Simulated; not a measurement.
Method: DFT PBE, scalar-relativistic, plane waves, PAW. All cells share a 420 eV cutoff and Γ-centred k meshes spaced at most about 0.3 Å⁻¹ (about 0.25 or finer for metals, 2π included). No spin polarisation.

Each guess is relaxed in cell and atoms at zero pressure, on a coarse mesh first where it starts far from rest and then on a converged one. The steps can't lower the symmetry of the start, but it can rise. Energies are static (0 K, no zero-point motion).

This guess for Ga2Pt isn't its lowest structure:

```yaml
crystal:
  lattice:
    - [4.97381, 0.00000, 0.00000]
    - [0.00000, 4.97381, 0.00000]
    - [0.00000, 0.00000, 4.97381]
  atoms:
    - { symbol: Ga, position: [0.75000, 0.75000, 0.75000] }
    - { symbol: Ga, position: [0.25000, 0.25000, 0.75000] }
    - { symbol: Ga, position: [0.25000, 0.75000, 0.25000] }
    - { symbol: Ga, position: [0.75000, 0.25000, 0.25000] }
    - { symbol: Pt, position: [0.00000, 0.00000, 0.00000] }
    - { symbol: Pt, position: [0.50000, 0.50000, 0.50000] }
```

Q: Where does the relaxation end?

A: Pn-3m at 20.5 Å³/atom → Pn-3m (cuprite type) at 27.8 Å³/atom. Conventional cell: a = 5.504 Å. Ga has 2 Pt at 2.38 Å; Pt has 4 Ga at 2.38 Å.

```
CELL_PARAMETERS angstrom
5.50434 0.00000 0.00000
0.00000 5.50434 0.00000
0.00000 0.00000 5.50434
ATOMIC_POSITIONS crystal
Ga 0.75000 0.75000 0.75000
Ga 0.25000 0.25000 0.75000
Ga 0.25000 0.75000 0.25000
Ga 0.75000 0.25000 0.25000
Pt 0.00000 0.00000 0.00000
Pt 0.50000 0.50000 0.50000
```

Q: Compare it with the lowest Ga2Pt structure at this level.

A: It lies 0.52 eV/atom above the lowest of the 6 forms computed, a structure that the Crystallography Open Database (COD) lists, of the fluorite type. Space group Fm-3m (No. 225), cubic, a = 6.009 Å. Ga is surrounded by 4 Pt at 2.60 Å and 6 Ga at 3.00 Å; Pt has 8 Ga at 2.60 Å. That form has 18.1 Å³/atom and no gap on its mesh, nor has the guess's end. Counting all near atoms (those within 1.25 times the shortest distance at each site; a plus sign parts nearer from farther groups), the guess's end has Ga 2, Pt 4 and the lowest form has Ga 4+6, Pt 8.

These runs have no spin–orbit coupling, which can matter for Pt. Some types were kept out of the candidates beforehand, so the set may lack a known form.
